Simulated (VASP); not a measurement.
NaCrO2:

```
Cr Na O
1.0
     1.49540    0.86337    5.25411
    -1.49540    0.86337    5.25411
     0.00000   -1.72674    5.25411
Cr Na O
1 1 2
Direct
  0.00000 0.00000 0.00000
  0.50000 0.50000 0.50000
  0.73280 0.73280 0.73280
  0.26720 0.26720 0.26720
```

The cell is a database's computed one.

* Program: VASP 6.6.1
* Task: relaxation of cell and atoms
* Functional: PBE
* Potentials or basis: VASP PAW PBE potentials, release 64 (Cr, Na, O)
* Cutoff: 580 eV
* k mesh: 10 × 10 × 10
* Occupations: fermi-dirac, width 0.05 eV
* Spin: collinear spin, ferromagnetic start
* Starting moments: [3.0, 0.0, 0.0, 0.0] μB

At the start: pressure 3.2 GPa; volume 10.18 Å³/atom.

Question: Where does the relaxation end?

Answer: Over 5 steps the energy falls by 2.1 meV/atom and the volume is 10.36 Å³/atom (+1.9 %); space group R-3m (No. 166, to 0.05 Å); moment 3.00 μB per cell.

Step by step:
| step | energy change (eV) | largest force (eV/Å) | pressure (GPa) | volume (Å³) |
| --- | --- | --- | --- | --- |
| 1 | 0.0000 | 0.1587 | 3.22 | 40.70 |
| 2 | -0.0036 | 0.2114 | -2.15 | 41.92 |
| 3 | -0.0079 | 0.0594 | 0.05 | 41.39 |
| 4 | -0.0082 | 0.0216 | 0.02 | 41.43 |
| 5 | -0.0083 | 0.0008 | 0.00 | 41.46 |

Final structure:
```yaml
crystal:
  lattice:
    - [1.50747, 0.87034, 5.26622]
    - [-1.50747, 0.87034, 5.26622]
    - [0.00000, -1.74067, 5.26622]
  atoms:
    - { symbol: Cr, position: [0.00000, 0.00000, 0.00000] }
    - { symbol: Na, position: [0.50000, 0.50000, 0.50000] }
    - { symbol: O, position: [0.73284, 0.73284, 0.73284] }
    - { symbol: O, position: [0.26716, 0.26716, 0.26716] }
```

Caveat: a cell with one magnetic atom can't hold antiferromagnetic order, which such compounds often take.

Time and hardware: the PBE cell relaxation behind this (4 atoms in its input) took 21 min of wall time on one MPI rank of Intel Xeon Platinum 8559C (Emerald Rapids). Command: `mpirun -np 1 vasp_std > vasp.out`. The host was shared, so the time is rough.
